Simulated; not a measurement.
CsAu: the effect of functional

Crystal: CsAu.

```
CELL_PARAMETERS angstrom
4.25800 0.00000 0.00000
0.00000 4.25800 0.00000
0.00000 0.00000 4.25800
ATOMIC_POSITIONS crystal
Au 0.00000 0.00000 0.00000
Cs 0.50000 0.50000 0.50000
```

Alike in all runs:

* Program: an electronic-structure code
* Task: single point
* Potentials or basis: all-electron PAW datasets made for the crystal
* k mesh: 4 × 4 × 4
* Occupations: fermi-dirac, width 0.05 eV
* Spin: no spin polarisation

```tsv
functional	cutoff	gap on the mesh (eV)
PBE	240 eV (chosen from the basis error)	?
HSE06	340 eV (chosen from the basis error)	1.16
PBE0	340 eV (chosen from the basis error)	1.76
```

What does the run with functional PBE give?

gap on the mesh 0.97 eV.

Caveats: spin-orbit coupling is left out, which moves the levels of the heavy elements.

A k mesh can miss the band edges.

The runs don't all hold the same shells in valence.

Wall times with 2 atoms in the input: PBE single point, 3.3 s; HSE06 single point, 1.9 min; PBE0 single point, 2.3 min. They ran on one thread of Intel Xeon 6975P-C (Granite Rapids). This isn't a like-for-like benchmark. The hosts were shared with other jobs. The program was a development build.
